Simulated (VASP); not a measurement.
Here is a VASP 6.6.1 calculation.

File INCAR:

```
SYSTEM = SiRu
PREC = Accurate
ENCUT = 520
EDIFF = 1E-6
ISMEAR = 0
SIGMA = 0.15
LREAL = .False.
LASPH = .True.
NELM = 100
ALGO = Fast
ISIF = 2
LWAVE = .False.
LCHARG = .True.
GGA = PE
LELF = .True.
LVHAR = .True.
NBANDS = 16
```

File KPOINTS:

```
Automatic mesh
0
Gamma
  16 16 16
  0 0 0
```

File POSCAR:

```
SiRu
1.0
    2.9359697289      0.0000000000      0.0000000000
    0.0000000000      2.9359697289      0.0000000000
    0.0000000000      0.0000000000      2.9359697289
Si Ru
1 1
Direct
    0.4792232190      0.5000000000      0.5000000000
    0.0057733837      0.0000000000      0.0000000000
```

Potentials or basis: VASP PAW PBE potentials, release 64 (Si, Ru_pv).

The run is started by

```console
$ cat potpaw_PBE.64/Si/POTCAR potpaw_PBE.64/Ru_pv/POTCAR > POTCAR
$ mpirun -np 1 vasp_std > vasp.out
```

Q: Predict the pressure.

A: 0.6 GPa.

Q: Predict the largest force.

A: 0.326 eV/Å.

Stress tensor (GPa, compression positive):
```
0.52 0.00 0.00
0.00 0.63 0.00
0.00 0.00 0.63
```

Run time: the PBE single point behind this (2 atoms in its input) took 41 s (wall time) on one MPI rank of Intel Xeon 6975P-C (Granite Rapids). The host was shared with other jobs, which can slow a run.
